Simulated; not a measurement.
**RbHS (P2_1/m) under strain**

RbHS (P2_1/m) from a database structure, relaxed with r2SCAN in a plane-wave code. Space group P2_1/m (No. 11), monoclinic; conventional cell a = 4.590 Å, b = 5.138 Å, c = 6.899 Å, β = 101.3°, 26.59 Å³ an atom. Rb is surrounded by 3 H at 3.07–3.10 Å and 6 S at 3.41–3.49 Å; H is surrounded by 1 S at 1.34 Å and 3 Rb at 3.07–3.10 Å; S is surrounded by 1 H at 1.34 Å and 6 Rb at 3.41–3.49 Å.

The axes x, y and z are those of this cell:
```
Rb H S
1.0
     4.58982    0.00000    0.01037
     0.00000    5.13825    0.00000
    -1.37236    0.00000    6.76158
Rb H S
2 2 2
Direct
  0.23063 0.25000 0.76172
  0.76937 0.75000 0.23828
  0.51914 0.25000 0.39611
  0.48086 0.75000 0.60389
  0.26515 0.25000 0.26026
  0.73485 0.75000 0.73974
```

Unstrained: PBE gives a direct gap of 3.151 eV at Γ. The r2SCAN gap is direct at Γ: 3.672 eV. The HSE06 gap is direct at Γ: 4.241 eV. Meshes: PBE 6×6×4, r2SCAN 6×6×4, HSE06 4×4×2. Strains are changes of length per length. After each strain the atoms were relaxed again with r2SCAN in this cell and within any symmetry left, so distortions that break it or need a larger cell weren't tested; points keep the names that they have in the unstrained zone. Calculated for a static, non-magnetic cell.

Changes of the least gap in eV (an overlap counts as a negative gap):

| strain | volume change (%) | space group | PBE | r2SCAN | HSE06 | energy rise, r2SCAN (meV/atom) |
| --- | --- | --- | --- | --- | --- | --- |
| isotropic -4.85 % on every length | -13.9 | P2_1/m | +0.331 | +0.288 | +0.373 | 30.4 |
| isotropic +1.65 % on every length | +5.0 | P2_1/m | -0.102 | -0.105 | -0.114 | 2.7 |
| biaxial +5.91 % in x and y, z held | +12.2 | P2_1/m | -0.250 | -0.258 | -0.285 | 17.5 |

Isotropic -4.85 % on every length. HSE06: the gap goes from 4.241 to 4.614 eV (+0.373 eV). Stress change with r2SCAN, compression positive: xx +2.86, yy +3.29, zz +2.99, xz -0.33 GPa. For HSE06, dE_g/d ln V = -2.5 eV over this step.

Isotropic +1.65 % on every length. HSE06: the gap goes from 4.241 to 4.127 eV (-0.114 eV). Stress change with r2SCAN, compression positive: xx -0.58, yy -0.67, zz -0.60, xz +0.08 GPa. For HSE06, dE_g/d ln V = -2.3 eV over this step.

Biaxial +5.91 % in x and y, z held. HSE06: the gap goes from 4.241 to 3.956 eV (-0.285 eV). Stress change with r2SCAN, compression positive: xx -1.39, yy -1.57, zz -0.51, xz +0.12 GPa.

The runs are scalar-relativistic, without spin-orbit coupling.

The meshes of the hybrids are coarse, so their gaps aren't converged to the digits shown.

Wall times with 6 atoms in the input: PBE single point (4 runs), 3.5 to 4.7 s each; r2SCAN single point (4 runs), 7.9 to 10 s each; HSE06 single point (4 runs), 42 to 58 s each. They ran on 4 threads of Arm Neoverse V1. Launch command: `dft run input.yaml --threads 4 --pin off --max-ram 4608MiB --backend cpu --events-out ev --progress --plain --runs-dir out`. This isn't a like-for-like benchmark. The hosts were shared, so the times are rough. The program was a development build.
